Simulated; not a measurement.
**BCl3: Cl-37 NMR of the central transition**

Cell: a COD entry, its atoms then relaxed with PBE in this cell.

```cif
data_BCl3
_symmetry_space_group_name_H-M 'P6_3/m'
_symmetry_Int_Tables_number 176
_cell_length_a 6.0800
_cell_length_b 6.0800
_cell_length_c 6.5500
_cell_angle_alpha 90.000
_cell_angle_beta 90.000
_cell_angle_gamma 120.000
loop_
_atom_site_label
_atom_site_type_symbol
_atom_site_symmetry_multiplicity
_atom_site_Wyckoff_symbol
_atom_site_fract_x
_atom_site_fract_y
_atom_site_fract_z
B B 2 c 0.3333 0.6667 0.2500
Cl Cl 6 h 0.0566 0.3706 0.2500
```

One atom of each set is listed.

All values are calculated (DFT, PBE, plane waves and PAW, scalar-relativistic, 420 eV cutoff, Γ-centred 6×6×5 k-points, Fermi–Dirac smearing 0.01 eV), not measured.

Cl-37 has I = 3/2 and Q = -63.93 mb (Pyykkö 2018); at 21.1 T its Larmor frequency is ν₀ = 73.4 MHz. Only the quadrupole interaction is simulated: positions count from each site's isotropic chemical shift, and shift anisotropy, dipolar and J coupling are left out.

Task: Give C_Q, η, the quadrupolar product P_Q = |C_Q|(1 + η²/3)^½, the second-order isotropic shift and the breadth of the pattern (static powder) for each Cl site.

Result: 

```json
{"site": "Cl", "first shell": "1 B at 1.74 Å", "C_Q (MHz)": "-32.7", "η": "0.58", "P_Q (MHz)": "34.4", "δ_QIS (ppm)": "-5512", "breadth (kHz)": "2883"}
```

δ_QIS = −(ν_Q²/30ν₀²)[I(I+1) − 3/4](1 + η²/3) × 10⁶ ppm with ν_Q = 3|C_Q|/[2I(2I−1)]; it falls as 1/B₀² in ppm, and the breadth as 1/B₀ in kHz.

At Cl V_zz points along its bond to B (within 1°).

With ν_Q/ν₀ up to 0.22, terms beyond second order are no longer negligible.

The relaxation (5 steps) took 97 s of wall time (96 s of CPU time) and 0.49 GiB at its peak, on 1 thread of Arm Neoverse N1 (aarch64; 36 cores open to the job, memory cap 3.0 GiB, no GPU), a shared host with a load of 0.9 a core.
